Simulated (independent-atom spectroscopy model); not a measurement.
## Microprobe k-ratios of Li₂PdO₂

Material: Li₂PdO₂, density 4.859 g/cm³ (from a cell in the Crystallography Open Database). k-ratios are calculated against notional pure-element standards by Monte Carlo with 8000 tracks; absorption is included, secondary fluorescence is not, and H to Be give no line. Absorption of lines under 1 keV comes from tables that are poor there, so their k-ratios are uncertain by tens of per cent; lines near an edge of the matrix are ill-defined too.

Beam 25 keV at normal incidence, take-off angle 40°.

```
 line  mass share (%)  k-ratio  k / mass fraction  escaping fraction  mean depth (nm)
Pd Lα            69.9    0.672               0.96               0.77              830
 O Kα            21.0   0.0342               0.16               0.06              910
```

Run: 0.96 s of CPU time on 1 thread of Intel(R) Xeon(R) Processor @ 2.60GHz (shared host), peak memory 0.87 GiB. The time includes the standards where they had not yet been cached.
